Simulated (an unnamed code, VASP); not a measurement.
This is a calculation of ZrSe2 for VASP 6.6.1.

File INCAR:

```
PREC     = Accurate       # precision mode
ENCUT    = 520            # plane-wave cutoff, eV
EDIFF    = 1E-6           # SCF threshold, eV
ISMEAR   = 0              # smearing method
SIGMA    = 0.014          # smearing width, eV
LREAL    = False          # projectors in reciprocal space
LASPH    = True           # aspherical terms in the spheres
NELM     = 60             # most SCF steps
ALGO     = Normal         # electronic algorithm
ISIF     = 2              # what is computed and relaxed
LWAVE    = False          # write WAVECAR
LCHARG   = False          # write CHGCAR
GGA      = PE             # functional
```

KPOINTS

```
regular mesh
0
Gamma
  8 8 5
```

Contents of POSCAR:

```
ZrSe2
1.0
    3.7980000000      0.0000000000      0.0000000000
   -1.8990000000      3.2891644836      0.0000000000
    0.0000000000      0.0000000000      6.1920000000
Zr Se
1 2
Direct
    0.0000000000      0.0000000000      0.0000000000
    0.6666666667      0.3333333333      0.7500000000
    0.3333333333      0.6666666667      0.2500000000
```

Potentials or basis: VASP PAW PBE potentials, release 64 (Zr_sv, Se).

Launch:

```console
$ cat potpaw_PBE.64/Zr_sv/POTCAR potpaw_PBE.64/Se/POTCAR > POTCAR
$ mpirun -np 1 vasp_std > vasp.out
```

Q: Set up the same calculation for the unnamed code. Potentials there: unnamed-code PAW.

A: As run (the cutoff follows the program's own potentials):

The input input.yaml:

```yaml
crystal:
  lattice:
    - [3.798, 0.0, 0.0]
    - [-1.899, 3.2891644836, 0.0]
    - [0.0, 0.0, 6.192]
  atoms:
    - { symbol: Zr, position: [0.0, 0.0, 0.0] }
    - { symbol: Se, position: [0.6666666667, 0.3333333333, 0.75] }
    - { symbol: Se, position: [0.3333333333, 0.6666666667, 0.25] }
hamiltonian:
  xc: pbe
  pseudopotentials: { kind: paw }
kpoints:
  mp_grid: { grid: [8, 8, 5] }
scf:
  occupations: { method: gaussian, width: 0.014 }
output:
  forces: true
  stress: true
  eigenvalues: true
```

Potentials or basis: unnamed-code PAW.

Launch:

```bash
$ dft run input.yaml --threads 2 --pin off --max-ram 5632MiB --backend cpu --events-out ev --progress --plain --runs-dir out
```

Both were run:

|  | VASP | unnamed code | unnamed code less VASP |
| --- | --- | --- | --- |
| gap on the k mesh at the Fermi level (eV) | 0.41 | 0.41 | +0.002 |
| least direct gap on the mesh (eV) | 1.05 | 1.05 | +0.004 |
| pressure (GPa) | 2.0 | 1.9 | -0.10 |
| largest component of the traceless stress (GPa) | 1.14 | 1.14 | -0.002 |
| rms of the force components (eV/Å) | 0.142 | 0.133 | -0.0082 |

Atom by atom the forces differ by 0.008 eV/Å (rms over components). The two sets of potentials don't hold the same shells in valence.

Caveats: this functional lacks dispersion, which binds the layers, so the pressure and a relaxed spacing across them are unreliable; an odd mesh through Γ misses points on the zone boundary, where band edges often lie (VASP); odd divisions of the mesh miss points on the zone boundary, where band edges often lie, so the gap on the mesh can be too wide (unnamed code). Expect the measured gap to be larger: semilocal functionals such as PBE lack the derivative discontinuity.

Run times:

|  | VASP | unnamed code |
| --- | --- | --- |
| wall time | not given | 3 s |
| run on | 1 core | 2 threads |
| processor | Intel Xeon Platinum 8375C (Ice Lake) | Intel Xeon at 2.7 GHz |
| launch command | `mpirun -np 1 vasp_std > vasp.out` | `dft run input.yaml --threads 2 --pin off --max-ram 5632MiB --backend cpu --events-out ev --progress --plain --runs-dir out` |

Each run was timed once on a host shared with other jobs, which can slow it. A run may also have computed things that aren't shown. The unnamed code was a development build.
